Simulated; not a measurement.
## Relaxing CsHgCl3

Computed with DFT PBE, scalar-relativistic, plane waves, PAW. Settings: 420 eV cutoff, 8×8×8 k-mesh, Gaussian smearing of 0.10 eV, no spin polarisation.

What was changed: uniaxial strain along c, with a, b and atoms relaxed: -3.0 %.

Spin–orbit coupling is left out, which can shift energies with elements as heavy as these.

Command:

```bash
dft run input.yaml --threads 1 --pin off --max-ram 2560MiB --backend cpu --events-out ev --progress --plain --runs-dir out
```

Input:

```yaml
crystal:
  lattice:
    - [5.4364217387, 0.0, 0.0]
    - [0.0, 5.4364217387, 0.0]
    - [0.0, 0.0, 5.234073535]
  atoms:
    - { symbol: Cs, position: [0.0, 0.0, 0.0] }
    - { symbol: Hg, position: [0.5, 0.5, 0.5] }
    - { symbol: Cl, position: [0.0, 0.5, 0.5] }
    - { symbol: Cl, position: [0.5, 0.0, 0.5] }
    - { symbol: Cl, position: [0.5, 0.5, 0.0] }
basis:
  ecutwfc: 420
kpoints:
  mp_grid: { grid: [8, 8, 8] }
hamiltonian:
  xc: pbe
scf:
  occupations: { method: gaussian, width: 0.1 }
output:
  forces: true
  stress: true
  eigenvalues: true
relax:
  adjacent_minimum: "off"
  f_tol: 0.008
  max_steps: 40
  cell: { stress_tol: 0.015, fix: [c, angles] }
```

F is the free energy. Steps run on the plane waves of an earlier cell, but the last one, and at times one on the way, on a freshly chosen basis, so a repeated geometry can differ a little in energy. The held parts of the cell keep their stress, so P needn't end at zero.

Steps:

```
step F − F(1) (eV) largest force component (eV/Å) V (Å³/atom) P (GPa)
   1         0.0000                           0.000       30.938     0.52
   2        -0.0003                           0.000       31.029     0.44
   3        -0.0004                           0.000       31.104     0.37
   4        -0.0004                           0.000       31.104     0.37
```

Relaxed structure:

```xyz
5
Lattice="5.4509 0.0000 0.0000 0.0000 5.4509 0.0000 0.0000 0.0000 5.2341" Properties=species:S:1:pos:R:3 pbc="T T T"
Cs    0.0000    0.0000    0.0000
Hg    2.7255    2.7255    2.6170
Cl    0.0000    2.7255    2.6170
Cl    2.7255    0.0000    2.6170
Cl    2.7255    2.7255    0.0000
```

The structure is tetragonal, space group P4/mmm (No. 123). Conventional cell: a = 5.451 Å, b = 5.451 Å, c = 5.234 Å, α = 90.00°, β = 90.00°, γ = 90.00°. Cs (site symmetry 4/mmm) is surrounded by 12 Cl at 3.78 to 3.85 Å. Hg (site symmetry 4/mmm) has 6 Cl at 2.62 to 2.73 Å as nearest neighbours. Cl (site symmetry mmm) is surrounded by 2 Hg at 2.73 Å. Cl (site symmetry 4/mmm) has 2 Hg at 2.62 Å as nearest neighbours.

The run converged. Time: 89 s on 1 thread of Arm Neoverse V1 (shared host), peak memory 0.58 GiB.